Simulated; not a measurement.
# PbO (P4/nmm): a single-point run

The task is a single-point run on PbO (P4/nmm). The structure is shown as the input types it.

Computed with an electronic-structure code (DFT PBE, scalar-relativistic, plane waves, PAW, unless a step's input says otherwise).

1 further run of the same task is left out (it didn't finish).

**What is known from experiment.**

Neutron diffraction at 300 K, quoted from earlier work, gives $a = 5.6253$ Å and $c = 5.0259$ Å [2]. These lengths describe a C-centred cell of doubled volume, so $a$ must be divided by $\sqrt{2}$ for the standard primitive cell. Thermal expansion makes the cell volume at 300 K slightly larger than that of a static calculation.

Reflectivity of melt-grown, lamellar single crystals gives a band gap of $1.8 \pm 0.1$ eV [1]. Oxygen K-edge X-ray emission and absorption at room temperature, with the band edges read from second derivatives, give $1.9 \pm 0.2$ eV for powder and $2.1 \pm 0.2$ eV for an evaporated polycrystalline film, mainly $\alpha$-PbO with a thin $\beta$-PbO seeding layer [2]. The three gaps agree within their uncertainties.

In the same film the conduction-band edge lies at a photon energy of 529.3 eV in the oxygen K-edge absorption spectrum [2]. This energy is measured from the O 1s core level and depends on the calibration, here against bismuth germanium oxide.

The undoped single crystals have a Seebeck coefficient of about $+2$ mV/K at 300 K in the dark, which the source takes as a sign of intrinsic p-type conduction [1]. This value depends on the carrier density of the sample.

Sources

[1] "Photo-Seebeck effect in tetragonal PbO single crystals" (2013, arXiv:1310.2492)
[2] "X-ray spectroscopic study of amorphous and polycrystalline PbO films, α-PbO, and β-PbO for direct conversion imaging" (2017, doi:10.1038/s41598-017-13703-7)

This is context; the session makes no direct comparison.

## 1. Starting point

Symmetry: P4/nmm, No. 129, tetragonal system. The conventional cell has a = 4.057 Å, b = 4.057 Å, c = 5.597 Å, α = 90.00°, β = 90.00°, γ = 90.00°. Pb (site symmetry 4mm) has 4 O at 2.35 Å as nearest neighbours. O (site symmetry -4m2) has 4 Pb at 2.35 Å as nearest neighbours.

As a file:

```xyz
4
Lattice="4.0568 0.0000 0.0000 0.0000 4.0568 0.0000 0.0000 0.0000 5.5971" Properties=species:S:1:pos:R:3 pbc="T T T"
Pb    2.0284    0.0000    1.1900
Pb    0.0000    2.0284    4.4070
O     0.0000    0.0000    0.0000
O     2.0284    2.0284    0.0000
```

## 2. Input and run

input.yaml reads:

```yaml
crystal:
  lattice:
    - [4.0568204757, 0.0, 0.0]
    - [0.0, 4.0568204757, 0.0]
    - [0.0, 0.0, 5.597075029]
  atoms:
    - { symbol: Pb, position: [0.5, 0.0, 0.2126163549] }
    - { symbol: Pb, position: [0.0, 0.5, 0.7873836451] }
    - { symbol: O, position: [0.0, 0.0, 0.0] }
    - { symbol: O, position: [0.5, 0.5, 0.0] }
basis:
  ecutwfc: 30
  ecutrho_ratio: 4
kpoints:
  mp_grid: { grid: [8, 8, 6] }
hamiltonian:
  xc: pbe
scf:
  occupations: { method: gaussian, width: 0.05 }
  max_iter: 50
output:
  forces: true
  stress: true
```

Started as:

```bash
> dft run input.yaml --threads 2 --pin off --max-ram 2662MiB --backend cpu --events-out ev --progress --plain --runs-dir out
```

**Question.** How will this run end, and is anything wrong with its input?

The run converged and reported no error, with warnings (cutoff below recommended). It gives a pressure of -403 GPa and a largest force of 80.5 eV/Å, which is large.

The suspect setting: basis.ecutwfc is 30. With so few plane waves the basis is incomplete by a wide margin. The potentials' recommended cutoff is 420 eV.

Run again and compare: set basis.ecutwfc to 420.

One of the runs behind this, the PBE single point (4 atoms in its input), took 32 s (wall time) on 2 threads of Arm Neoverse V1, with a peak memory of 0.48 GiB. The host was shared, so the time is rough. The program was a development build.
